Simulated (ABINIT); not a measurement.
# ScF3 (Pm-3m) in ABINIT: settings compared, part 2 of 2

ABINIT 10.8.3 (patched build).

### 4 Band structure, BLYP

File run.abi:

```
ndtset 2

pp_dirpath "./"
pseudos "Sc.GGA_PBE-JTH.xml, F.GGA_PBE-JTH.xml"

acell 4.01245 4.01245 4.01245 Angstrom
rprim
     1.0000000000     0.0000000000     0.0000000000
     0.0000000000     1.0000000000     0.0000000000
     0.0000000000     0.0000000000     1.0000000000
ntypat 2
znucl 21 9
natom 4
typat 1 2 2 2
xred
     0.0000000000     0.0000000000     0.0000000000
     0.0000000000     0.0000000000     0.5000000000
     0.0000000000     0.5000000000     0.0000000000
     0.5000000000     0.0000000000     0.0000000000

ecut 23.0
pawecutdg 45.0

ixc -106131

occopt 3
tsmear 0.05 eV

nstep 100

iomode 3
prtwf 0
prteig 0
prtebands 0
enunit 2
prtden1 1

kptopt1 1
ngkpt1 7 7 7
nshiftk1 1
shiftk1 0.0 0.0 0.0
nband1 20
tolvrs1 1.0e-9

iscf2 -2
getden2 1
nband2 24
nbdbuf2 2
tolwfr2 1.0e-12
kptopt2 -5
ndivsm2 8
prteig2 1
kptbounds2
     0.0000000000     0.0000000000     0.0000000000
     0.0000000000     0.5000000000     0.0000000000
     0.5000000000     0.5000000000     0.0000000000
     0.0000000000     0.0000000000     0.0000000000
     0.5000000000     0.5000000000     0.5000000000
     0.0000000000     0.5000000000     0.0000000000
```

Potentials or basis: JTH PAW PBE v2.0.

Run with:

```sh
$ abinit run.abi > log 2>&1
```

run.abo:

```text
.Version 10.8.3 of ABINIT
 DATASET    1 : space group Pm -3 m (#221); Bravais cP (primitive cubic)
================================================================================
 Values of the parameters that define the memory need for DATASET  1.
     intxc =       0    ionmov =       0      iscf =      17    lmnmax =      18
     lnmax =       6     mgfft =      36  mpssoang =       3    mqgrid =    3001
     natom =       4  nloc_mem =       2    nspden =       1   nspinor =       1
    nsppol =       1      nsym =      48    n1xccc =       1    ntypat =       2
    occopt =       3   xclevel =       2
       mpw =        2308          nfft =       46656          nkpt =          20
 PAW method is used; the additional fine FFT grid is defined by:
   mgfftf=        48    nfftf =    110592
================================================================================
================================================================================

 DATASET    2 : space group Pm -3 m (#221); Bravais cP (primitive cubic)
================================================================================
 Values of the parameters that define the memory need for DATASET  2.
     intxc =       0    ionmov =       0      iscf =      -2    lmnmax =      18
     lnmax =       6     mgfft =      36  mpssoang =       3    mqgrid =    3001
     natom =       4  nloc_mem =       2    nspden =       1   nspinor =       1
[... 1236 lines left out ...]
 kpt#  51, nband= 24, wtk=  1.00000, kpt=  0.0909  0.5000  0.0909 (reduced coord)
 -48.01518  -27.15297  -26.76463  -26.76366  -21.95483  -21.79137  -21.09384   -5.17268
  -3.77687   -3.75100   -3.67514   -3.48305   -3.00450   -2.88435   -2.71702   -2.71412
   4.34025    5.07992    5.08770    6.05635    7.23469    8.44083    9.64033   14.63390
 kpt#  52, nband= 24, wtk=  1.00000, kpt=  0.0455  0.5000  0.0455 (reduced coord)
 -48.01576  -27.15360  -26.73651  -26.73624  -22.01269  -21.83877  -21.09448   -5.17413
  -3.69119   -3.68286   -3.51845   -3.35642   -3.16930   -2.81647   -2.75125   -2.70996
   4.24041    5.04425    5.04634    5.89009    7.11232    8.34150    9.55265   15.00363
 kpt#  53, nband= 24, wtk=  1.00000, kpt=  0.0000  0.5000  0.0000 (reduced coord)
 -48.01595  -27.15380  -26.72672  -26.72672  -22.03258  -21.85483  -21.09457   -5.17460
  -3.66175   -3.66175   -3.39130   -3.29920   -3.29920   -2.86528   -2.70433   -2.70433
   4.20562    5.03221    5.03221    5.83264    7.06931    8.30808    9.52362   15.28853

== END DATASET(S) ==============================================================
================================================================================

 -outvars: echo values of variables after computation  --------
            acell      7.5824315939E+00  7.5824315939E+00  7.5824315939E+00 Bohr
           etotal1    -1.2058641687E+02
            fcart1    -0.0000000000E+00 -0.0000000000E+00 -0.0000000000E+00
                      -0.0000000000E+00 -0.0000000000E+00 -0.0000000000E+00
                      -0.0000000000E+00 -0.0000000000E+00 -0.0000000000E+00
                      -0.0000000000E+00 -0.0000000000E+00 -0.0000000000E+00
           strten1    -1.7839801930E-04 -1.7839801930E-04 -1.7839801930E-04
                       0.0000000000E+00  0.0000000000E+00  0.0000000000E+00
           xangst      0.0000000000E+00  0.0000000000E+00  0.0000000000E+00
                       0.0000000000E+00  0.0000000000E+00  2.0062250000E+00
                       0.0000000000E+00  2.0062250000E+00  0.0000000000E+00
                       2.0062250000E+00  0.0000000000E+00  0.0000000000E+00
             xred      0.0000000000E+00  0.0000000000E+00  0.0000000000E+00
                       0.0000000000E+00  0.0000000000E+00  5.0000000000E-01
                       0.0000000000E+00  5.0000000000E-01  0.0000000000E+00
                       5.0000000000E-01  0.0000000000E+00  0.0000000000E+00
 Calculation completed.
```

Results:

```yaml
Free_energy: -3281.3236 eV
Pressure: 5.2 GPa
Band_gap_on_the_k_mesh: 6.37 eV, indirect (least direct gap 6.86 eV)
Band_gap_along_the_path: 6.34 eV, indirect (least direct gap 6.86 eV)
```

Levels at the corners of the path, in eV from the valence-band top:
```tsv
point	band 12	band 13	band 14	band 15	band 16	band 17	band 18	band 19	band 20	band 21
Γ	-0.58	-0.58	-0.52	-0.52	-0.52	6.34	6.34	6.34	7.93	7.98
X	-1.13	-1.13	-0.70	-0.53	-0.53	6.38	7.20	7.20	8.00	9.24
M	-1.11	-1.11	-0.93	-0.93	0.00	7.24	7.24	7.85	8.66	10.73
Γ	-0.58	-0.58	-0.52	-0.52	-0.52	6.34	6.34	6.34	7.93	7.98
R	-2.23	-2.23	0.00	0.00	0.00	7.90	7.90	7.90	10.74	10.74
X	-1.13	-1.13	-0.70	-0.53	-0.53	6.38	7.20	7.20	8.00	9.24
```

Caveat: the PAW data sets were made with another functional, which shifts forces and pressure a little; the atomic spheres overlap.

### 5 Summary

| level | gap on the mesh (eV) | pressure (GPa) |
| --- | --- | --- |
| PBEsol | 6.31 | 0.9 |
| SOGGA | 6.32 | 0.8 |
| BLYP | 6.37 | 5.2 |

Alike in all rows: task band structure; potentials or basis JTH PAW PBE v2.0; no spin polarisation; cell as given; k mesh 7 × 7 × 7; cutoff (eV) 626; smearing fermi-dirac 0.05 eV.

On the cell as given the gap runs from 6.28 eV (PBEsol) to 6.34 eV (BLYP). The pressure there spans 0.8 GPa (SOGGA) to 5.2 GPa (BLYP); a positive pressure means that this level wants a larger cell, a negative one a smaller.

Caveats: the PAW data sets were made with another functional, which shifts forces and pressure a little; the atomic spheres overlap.

Absolute energies hang on the potentials; compare differences alone.
